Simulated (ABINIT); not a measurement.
# CaSi2 (P-3m1) in ABINIT: a series of runs, part 2 of 2

ABINIT 10.8.3 (patched build). Earlier steps stand in the parts before.

**3. Band structure, LDA**

run.abi

```
ndtset 2

pp_dirpath "./"
pseudos "Ca.upf, Si.upf"

acell 3*1.0
rprim
     7.2754455798     0.0000000000     0.0000000000
    -3.6377227899     6.3007206960     0.0000000000
     0.0000000000     0.0000000000     9.8265758481
ntypat 2
znucl 20 14
natom 3
typat 1 2 2
xred
     0.0000000000     0.0000000000     0.0000000000
     0.6666666667     0.3333333333     0.6000000000
     0.3333333333     0.6666666667     0.4000000000

ecut 36.0

ixc 7

occopt 3
tsmear 0.05 eV

nstep 100

iomode 3
prtwf 0
prteig 0
prtebands 0
prtden1 1

kptopt1 1
ngkpt1 8 8 5
nshiftk1 1
shiftk1 0.0 0.0 0.0
nband1 13
tolvrs1 1.0e-10

iscf2 -2
getden2 1
nband2 19
nbdbuf2 4
tolwfr2 1.0e-11
kptopt2 -7
ndivsm2 8
prteig2 1
prtvol2 -3
kptbounds2
     0.0000000000     0.0000000000     0.0000000000
     0.5000000000     0.0000000000     0.0000000000
     0.3333333333     0.3333333333     0.0000000000
     0.0000000000     0.0000000000     0.0000000000
     0.0000000000     0.0000000000     0.5000000000
     0.5000000000     0.0000000000     0.5000000000
     0.3333333333     0.3333333333     0.5000000000
     0.0000000000     0.0000000000     0.5000000000
```

Potentials or basis: PseudoDojo NC SR LDA v0.4.1 standard.

On the command line:

```sh
abinit run.abi > log 2>&1
```

run.abo:

```text
.Version 10.8.3 of ABINIT
 DATASET    1 : space group P-3 m 1 (#164); Bravais hP (primitive hexag.)
================================================================================
 Values of the parameters that define the memory need for DATASET  1.
     intxc =       0    ionmov =       0      iscf =       7    lmnmax =       6
     lnmax =       6     mgfft =      54  mpssoang =       3    mqgrid =    3001
     natom =       3  nloc_mem =       1    nspden =       1   nspinor =       1
    nsppol =       1      nsym =      12    n1xccc =    2501    ntypat =       2
    occopt =       3   xclevel =       1
       mpw =        4668          nfft =       86400          nkpt =          40
================================================================================
================================================================================

 DATASET    2 : space group P-3 m 1 (#164); Bravais hP (primitive hexag.)
================================================================================
 Values of the parameters that define the memory need for DATASET  2.
     intxc =       0    ionmov =       0      iscf =      -2    lmnmax =       6
     lnmax =       6     mgfft =      54  mpssoang =       3    mqgrid =    3001
     natom =       3  nloc_mem =       1    nspden =       1   nspinor =       1
    nsppol =       1      nsym =      12    n1xccc =    2501    ntypat =       2
    occopt =       3   xclevel =       1
       mpw =        4670          nfft =       86400          nkpt =          86
================================================================================
================================================================================

--------------------------------------------------------------------------------
------------- Echo of variables that govern the present computation ------------
--------------------------------------------------------------------------------
 -outvars: echo values of preprocessed input variables --------
            acell      1.0000000000E+00  1.0000000000E+00  1.0000000000E+00 Bohr
              amu      4.00780000E+01  2.80855000E+01
             ecut      3.60000000E+01 Hartree
           getden1          0
           getden2          1
             iscf1          7
[... 993 lines left out ...]
 kpt#   1, nband= 19, wtk=  1.00000, kpt=  0.0000  0.0000  0.0000 (reduced coord)
  -1.29248   -0.60645   -0.60079   -0.60079   -0.19532    0.05086    0.12409    0.18272
   0.18272    0.28502    0.30939    0.30939    0.32449    0.32850    0.32850    0.33513
   0.33513    0.46646    0.48287
 kpt#   2, nband= 19, wtk=  1.00000, kpt=  0.0357  0.0000  0.0000 (reduced coord)
  -1.29247   -0.60644   -0.60086   -0.60080   -0.19474    0.05089    0.12476    0.17789
   0.18175    0.28894    0.30257    0.30849    0.32629    0.33143    0.33198    0.33495
   0.33547    0.45986    0.48445
 kpt#   3, nband= 19, wtk=  1.00000, kpt=  0.0714  0.0000  0.0000 (reduced coord)
  -1.29245   -0.60640   -0.60106   -0.60085   -0.19299    0.05095    0.12676    0.16560
   0.17899    0.28942    0.29996    0.30675    0.32602    0.33052    0.33441    0.33915
   0.34524    0.45015    0.48703
 kpt#   4, nband= 19, wtk=  1.00000, kpt=  0.1071  0.0000  0.0000 (reduced coord)
  -1.29242   -0.60634   -0.60139   -0.60093   -0.19009    0.05082    0.13004    0.14958
   0.17483    0.27796    0.30496    0.30732    0.32538    0.32833    0.33423    0.34991
   0.35796    0.44232    0.49161
 kpt#   5, nband= 19, wtk=  1.00000, kpt=  0.1429  0.0000  0.0000 (reduced coord)
[... 313 lines left out ...]
   0.23415    0.26421    0.26843    0.28993    0.30470    0.30693    0.33380    0.40830
   0.42350    0.45809    0.48165
 kpt#  84, nband= 19, wtk=  1.00000, kpt=  0.0417  0.0417  0.5000 (reduced coord)
  -1.29245   -0.60677   -0.60105   -0.60084   -0.18254   -0.00905    0.17208    0.18660
   0.24252    0.26166    0.26512    0.28017    0.30295    0.30459    0.31464    0.41559
   0.42539    0.46676    0.49563
 kpt#  85, nband= 19, wtk=  1.00000, kpt=  0.0208  0.0208  0.5000 (reduced coord)
  -1.29246   -0.60681   -0.60085   -0.60079   -0.18412   -0.01080    0.18806    0.19276
   0.25088    0.25944    0.26221    0.27032    0.29448    0.30467    0.30603    0.42270
   0.42590    0.47344    0.48441
 kpt#  86, nband= 19, wtk=  1.00000, kpt=  0.0000  0.0000  0.5000 (reduced coord)
  -1.29247   -0.60683   -0.60078   -0.60078   -0.18465   -0.01139    0.19495    0.19495
   0.25781    0.25781    0.26115    0.26275    0.28946    0.30473    0.30473    0.42599
   0.42599    0.47576    0.47946

== END DATASET(S) ==============================================================
================================================================================

 -outvars: echo values of variables after computation  --------
            acell      1.0000000000E+00  1.0000000000E+00  1.0000000000E+00 Bohr
           etotal1    -4.7240833756E+01
            fcart1    -0.0000000000E+00 -0.0000000000E+00 -0.0000000000E+00
                      -0.0000000000E+00 -0.0000000000E+00 -1.6622650062E-02
                      -0.0000000000E+00 -0.0000000000E+00  1.6622650062E-02
            rprim      7.2754455798E+00  0.0000000000E+00  0.0000000000E+00
                      -3.6377227899E+00  6.3007206960E+00  0.0000000000E+00
                       0.0000000000E+00  0.0000000000E+00  9.8265758481E+00
           strten1     1.1946855854E-04  1.1946855851E-04  2.6161088135E-04
                       0.0000000000E+00  0.0000000000E+00  0.0000000000E+00
           xangst      0.0000000000E+00  0.0000000000E+00  0.0000000000E+00
                       1.9249999987E+00  1.1113992674E+00  3.1199999979E+00
                      -5.4124308930E-16  2.2227985349E+00  2.0799999986E+00
             xred      0.0000000000E+00  0.0000000000E+00  0.0000000000E+00
                       6.6666666667E-01  3.3333333333E-01  6.0000000000E-01
                       3.3333333333E-01  6.6666666667E-01  4.0000000000E-01
 Calculation completed.
```

Wall time 3.5 min (1 thread of Arm Neoverse V2, shared host); peak memory 0.18 GiB.

What came out:

| Property | Result |
| --- | --- |
| Free energy | -1285.4886 eV |
| Pressure | -4.9 GPa |
| Largest force | 0.855 eV/Å |
| Band gap on the k mesh | none (metal or under the smearing width) |
| Valence electrons inside the program's atomic spheres | Ca 7.59; Si 1.72 |

Forces in eV/Å, atoms in the order of the input:
```
Ca   0.000  0.000  0.000
Si   0.000  0.000 -0.855
Si   0.000  0.000  0.855
```

Stress tensor (GPa, compression positive):
```
-3.51  0.00  0.00
 0.00 -3.51  0.00
 0.00  0.00 -7.70
```

Levels at the corners of the path, in eV from the Fermi level:
| point | band 5 | band 6 | band 7 | band 8 | band 9 | band 10 | band 11 | band 12 | band 13 | band 14 |
| --- | --- | --- | --- | --- | --- | --- | --- | --- | --- | --- |
| Γ | -11.39 | -4.69 | -2.69 | -1.10 | -1.10 | 1.68 | 2.35 | 2.35 | 2.76 | 2.87 |
| M | -8.97 | -7.61 | -3.40 | -2.44 | -1.21 | -0.18 | 0.64 | 1.25 | 1.56 | 4.27 |
| K | -7.99 | -7.99 | -4.99 | -2.33 | -2.33 | 1.03 | 1.03 | 2.08 | 3.38 | 4.62 |
| Γ | -11.39 | -4.69 | -2.69 | -1.10 | -1.10 | 1.68 | 2.35 | 2.35 | 2.76 | 2.87 |
| A | -11.10 | -6.38 | -0.77 | -0.77 | 0.94 | 0.94 | 1.03 | 1.08 | 1.81 | 2.22 |
| L | -9.01 | -7.31 | -3.52 | -2.85 | -2.64 | 0.68 | 1.30 | 2.00 | 3.38 | 3.70 |
| H | -8.00 | -8.00 | -4.57 | -2.74 | -2.74 | 0.13 | 2.29 | 2.29 | 3.70 | 3.70 |
| A | -11.10 | -6.38 | -0.77 | -0.77 | 0.94 | 0.94 | 1.03 | 1.08 | 1.81 | 2.22 |

**4. Equation of state, LDA**

run.abi

```
# Datasets: one volume each
ndtset 7
getwfk -1
scalecart1 3*0.9795861087
scalecart2 3*0.9864848297
scalecart3 3*0.9932883884
scalecart4 3*1.0000000000
scalecart5 3*1.0066227096
scalecart6 3*1.0131594038
scalecart7 3*1.0196128224

# Pseudopotentials
pp_dirpath "./"
pseudos "Ca.LDA_PW-JTH.xml, Si.LDA_PW-JTH.xml"

# Structure
acell 3*1.0 Angstrom
rprim
     3.8500000000     0.0000000000     0.0000000000
    -1.9250000000     3.3341978046     0.0000000000
     0.0000000000     0.0000000000     5.2000000000
ntypat 2
znucl 20 14
natom 3
typat 1 2 2
xred
     0.0000000000     0.0000000000     0.0000000000
     0.6666666667     0.3333333333     0.6000000000
     0.3333333333     0.6666666667     0.4000000000

# Plane-wave basis
ecut 17.0
pawecutdg 34.0

# k points
kptopt 1
ngkpt 8 8 5
nshiftk 1
shiftk 0.0 0.0 0.0

# Exchange and correlation
ixc 7

# Bands and occupations
nband 13
occopt 3
tsmear 0.00183747

# SCF cycle
nstep 100
tolvrs 1.0e-9

# Output
iomode 3
prtwf 1
prtden 0
prteig 0
prtebands 0
```

Potentials or basis: JTH PAW LDA v2.0.

On the command line:

```sh
abinit run.abi > log 2>&1
```

It took 2.2 min on 1 thread of Arm Neoverse V2, shared host; peak memory 0.14 GiB.

Results (log left out):

```yaml
Equilibrium_volume: "20.59 Å³/atom (rough: see the caveat)"
Bulk_modulus_at_fixed_shape_and_positions: 73 GPa (rough)
```

Energy against volume, from the lowest point:
| volume (Å³/atom) | energy (meV/atom) |
| --- | --- |
| 20.915 | 0.00 |
| 21.360 | 4.98 |
| 21.805 | 13.52 |
| 22.250 | 25.31 |
| 22.695 | 39.87 |
| 23.140 | 56.99 |
| 23.585 | 76.39 |

Caveat: the cutoff is too short for stress, so the log's stress isn't used; pressures at fixed basis lie under the slope of the energies; the minimum lies near or beyond the end of the volumes run; the cell was scaled at fixed shape and fractional positions, which overstates the stiffness of a crystal with free parameters, most of all of layers and chains.

**5. The reference run**

An earlier run on the cell as given: functional PBE; potentials or basis JTH PAW PBE v2.0; cutoff 517 eV; k mesh 8 × 8 × 5; occupations fermi-dirac, width 0.05 eV; no spin polarisation.

- Pressure: -1.3 GPa
- Largest force: 0.858 eV/Å
- Band gap on the k mesh: none (metal or under the smearing width)
- Valence electrons inside the program's atomic spheres: Ca 7.43; Si 1.49

**6. Summary**

| task | level | potentials or basis | cutoff (eV) | fine-grid cutoff | gap on the mesh (eV) | pressure (GPa) | largest force (eV/Å) |
| --- | --- | --- | --- | --- | --- | --- | --- |
| equation of state | PBE | JTH PAW PBE v2.0 | 517 | 1034.03 eV | - | - | - |
| band structure | LDA | PseudoDojo NC SR LDA v0.4.1 standard | 980 | - | none | -4.9 | 0.85 |
| equation of state | LDA | JTH PAW LDA v2.0 | 463 | 925.187 eV | - | - | - |
| single point | PBE | JTH PAW PBE v2.0 | 517 | 1034.03 eV | none | -1.3 | 0.86 |

Alike in all rows: no spin polarisation; cell as given; k mesh 8 × 8 × 5; smearing fermi-dirac 0.05 eV.

Caveats: pressures at fixed basis lie under the slope of the energies (some runs); the cell was scaled at fixed shape and fractional positions, which overstates the stiffness of a crystal with free parameters, most of all of layers and chains (some runs); the minimum lies near or beyond the end of the volumes run (some runs).

Absolute energies hang on the potentials; compare differences alone.
